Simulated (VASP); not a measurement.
# ZrSe₂: G0W0 on PBE

ZrSe₂, P-3m1 (no. 164), 3 atoms in the cell. PBE, GW; PAW potentials Zr_sv_GW, Se_GW (PBE set).

GW scheme: G0W0; Iterations: 1; Orbital cutoff (eV): 350; Response cutoff (eV): 200; Empty bands, in units of the plane waves under the response cutoff: 1.5; Frequency points: 96.

## Input

INCAR.step1:
```
  ALGO = Normal
  EDIFF = 1E-8
  ENCUT = 350
  GGA = PE
  ISMEAR = 0
  KPAR = 2
  LASPH = T
  LCHARG = F
  LREAL = F
  LWAVE = T
  NELM = 150
  PREC = Accurate
  SIGMA = 0.05
```

INCAR.step2, as INCAR.step1 but for:
```
- ALGO = Normal
- NELM = 150
+ ALGO = Exact
+ ISTART = 1
+ LOPTICS = T
+ NBANDS = 756
+ NELM = 1
```

INCAR.step3:
```
  ALGO = EVGW0
  ENCUT = 350
  ENCUTGW = 200
  GGA = PE
  ISMEAR = 0
  ISTART = 1
  KPAR = 2
  LASPH = T
  LCHARG = F
  LREAL = F
  LWAVE = F
  NBANDS = 756
  NBANDSGW = 16
  NELMGW = 1
  NOMEGA = 96
  PREC = Accurate
  PRECFOCK = Low
  SIGMA = 0.05
```

KPOINTS:
```
Automatic mesh
0
Gamma
  4 4 2
  0 0 0
```

POSCAR:
```
ZrSe2
1.0
    3.7980000000      0.0000000000      0.0000000000
   -1.8990000000      3.2891644836      0.0000000000
    0.0000000000      0.0000000000      6.1920000000
Zr Se
1 2
Direct
    0.0000000000      0.0000000000      0.0000000000
    0.6666666667      0.3333333333      0.7500000000
    0.3333333333      0.6666666667      0.2500000000
```

Commands (each step's output is kept before the next begins):
```
cat potpaw_PBE.64/Zr_sv_GW/POTCAR potpaw_PBE.64/Se_GW/POTCAR > POTCAR
cp INCAR.step1 INCAR
mpirun -np 4 vasp_std > vasp.out
cp INCAR.step2 INCAR
mpirun -np 4 vasp_std > vasp.out
cp INCAR.step3 INCAR
mpirun -np 4 vasp_std > vasp.out
```

## Result

- Quasiparticle gap on the mesh (eV): 1.12
- Gap of the starting point on the mesh (eV): 0.33
- Quasiparticle gap at the zone centre (eV): 1.91
- Starting gap at the zone centre (eV): 1.00
- Correction of the gap between the band edges on the mesh (eV): 0.79
- Shift of the valence top (eV): -0.65
- Shift of the conduction bottom (eV): 0.15
- Z of the valence top at the zone centre: 0.74

Levels near the gap:

| k point | band | start (eV) | quasiparticle (eV) |
|---|---|---|---|
| 0 0 0 | 9 | 1.48 | 0.93 |
| 0 0 0 | 10 | 4.18 | 3.51 |
| 0 0 0 | 11 | 4.18 | 3.51 |
| 0 0 0 | 12 | 4.23 | 3.58 |
| 0 0 0 | 13 | 5.23 | 5.49 |
| 0 0 0 | 14 | 5.23 | 5.49 |
| 0 0 0 | 15 | 5.76 | 5.98 |
| 0 0 0 | 16 | 8.54 | 8.61 |
| 0.5 -0 0.5 | 9 | 1.53 | 0.96 |
| 0.5 -0 0.5 | 10 | 1.69 | 1.12 |
| 0.5 -0 0.5 | 11 | 3.17 | 2.45 |
| 0.5 -0 0.5 | 12 | 3.24 | 2.57 |
| 0.5 -0 0.5 | 13 | 4.56 | 4.70 |
| 0.5 -0 0.5 | 14 | 6.68 | 7.02 |
| 0.5 -0 0.5 | 15 | 7.01 | 7.32 |
| 0.5 -0 0.5 | 16 | 8.68 | 8.91 |

VASP 6.6.1 took 288 s on 4 cores (Intel Xeon Platinum 8488C (Sapphire Rapids)), a shared host.
